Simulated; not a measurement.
ZrO2 under changes of volume

One of the cells (14.364 Å³/atom); the others are scaled copies at fixed shape and fractional positions:

```
Zr O
1.0
    -2.00760    2.00760    5.34589
     2.00760   -2.00760    5.34589
     2.00760    2.00760   -5.34589
Zr O
2 4
Direct
  0.75000 0.25000 0.50000
  0.00000 0.00000 0.00000
  0.54839 0.04839 0.50000
  0.95161 0.45161 0.50000
  0.20161 0.20161 0.00000
  0.79839 0.79839 0.00000
```

Measurements of this composition are mostly on another form, of space group No. 14.

```yaml
Program: an electronic-structure code
Functional: PBE
Potentials_or_basis: all-electron LAPW, scalar-relativistic
Cutoff: 354 eV (chosen from the basis error)
Basis_error_allowed: 0.001 eV/atom
k_mesh: 9 × 9 × 9
Occupations: fermi-dirac, width 0.05 eV
Spin: no spin polarisation
```

| volume (Å³/atom) | energy over the lowest point (meV/atom) | pressure (GPa) | gap on the mesh (eV) | largest force (eV/Å) |
| --- | --- | --- | --- | --- |
| 13.502 | 49.26 | 16.0 | 4.09 | 0.270 |
| 13.790 | 25.08 | 11.0 | 4.05 | 0.180 |
| 14.077 | 9.35 | 6.6 | 4.00 | 0.095 |
| 14.364 | 1.23 | 2.5 | 3.94 | 0.017 |
| 14.652 | 0.00 | -1.1 | 3.87 | 0.056 |
| 14.939 | 4.97 | -4.4 | 3.80 | 0.124 |
| 15.226 | ? | ? | ? | ? |

What does the run at 15.226 Å³/atom give?

Energy over the lowest point 15.55 meV/atom; pressure -7.4 GPa; gap on the mesh 3.73 eV; largest force 0.188 eV/Å.

Worked out: A Birch-Murnaghan fit of order 3 (a polynomial in V^(-2/3)) to the other rows has its minimum at 14.56 Å³/atom with B0 = V·E''(V) = 182 GPa and B' = 4.0 at fixed shape and positions, which overstates the stiffness. It gives 15.59 meV/atom at 15.226 Å³/atom, against the run's 15.55, and -dE/dV = -7.4 GPa, against -7.4. A parabola through the other rows of the gap, of slope -4.5 eV per unit of ln V there, extrapolates to 3.72 eV, against the run's 3.73.

Energies are extrapolated to zero smearing.

Caveats: an odd mesh through Γ misses points on the zone boundary, where band edges often lie. Spin-orbit coupling on Zr is left out.

Run times: 7 timed runs behind this (PBE single point; inputs of 6 atoms) took 42 to 57 s of wall time each (median 48 s), on 4 threads of AMD EPYC 7R43 (Zen 3). Launch command: `dft run input.yaml --threads 4 --pin off --max-ram 12288MiB --backend cpu --events-out ev --progress --plain --runs-dir out`. The hosts were shared, so the times are rough. The program was a development build.
